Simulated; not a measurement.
A first try at a scan of one input key of ZrO2, space group P4_2/nmc, using the program through its Python package.

Input file `zro2.extxyz`:
```text
6
Lattice="3.5961 0.0 0.0 0.0 3.5961 0.0 0.0 0.0 5.177" Properties=species:S:1:pos:R:3 pbc="T T T"
Zr    0.00000000    0.00000000    0.00000000
Zr    1.79805000    1.79805000    2.58850000
O     0.00000000    1.79805000    1.05093100
O     0.00000000    1.79805000    3.63943100
O     1.79805000    0.00000000    1.53756900
O     1.79805000    0.00000000    4.12606900
```

`zro2.py`:
```python
"""Keys set on an Input object, for ZrO2."""

import dft as az
import pandas as pd


def main() -> None:
    cell = az.Crystal.from_extxyz("zro2.extxyz")

    job = (
        cell.calculation()
        .functional(az.Functional.PBE)
        .basis(510)
        .kpoints(mesh=(5, 5, 4), center="gamma")
        .occupations("fixed")
        .band_table()
    )
    typed = job.input()
    row = []
    for value in [4, 6, 9]:
        edited = typed.set(az.key.basis.ecutrho_ratio, value)
        rep = az.Session.from_dict(edited).plan().execute().report
        rows.append((value, rep["free_energy_ev"], rep["n_iterations"], len(rep["eigenvalues_ev"][0]) if "eigenvalues_ev" in rep else 0))
    print(pd.DataFrame(rows, columns=["density ratio", "F eV", "iterations", "bands listed"]).round(4).to_string(index=False))


if __name__ == "__main__":
    main()
```

Running `python zro2.py` prints:
```text
Traceback (most recent call last):
  File "zro2.py", line 28, in <module>
    main()
    ~~~~^^
  File "zro2.py", line 23, in main
    rows.append((value, rep["free_energy_ev"], rep["n_iterations"], len(rep["eigenvalues_ev"][0]) if "eigenvalues_ev" in rep else 0))
    ^^^^
NameError: name 'rows' is not defined. Did you mean: 'row'?
```

Why does it end like this?

The fault: a variable's name is misspelt. The correction:

```diff
--- before
+++ after
@@ -18,3 +18,3 @@
     typed = job.input()
-    row = []
+    rows = []
     for value in [4, 6, 9]:
```

With that change:

```console
$ python zro2.py
 density ratio        F eV  iterations  bands listed
             4 -10647.8268           6            28
             6 -10647.8267           6            28
             9 -10647.8268           6            28
```

Total energies depend on the potentials; only differences at equal settings carry meaning. A total without «per atom» is that of the cell as typed. Spin is left out of this run. This is a high-temperature or high-pressure form, not the ambient phase. The structure is a deposited one; some such entries were measured under pressure or heat, so a shift against it needn't be the functional's error alone. Wall time of the script: 13 s on 1 thread of Arm Neoverse N1 (shared host), peak memory 0.5 GiB.

(Lines on the test bed's own set-up are left out of the output.)
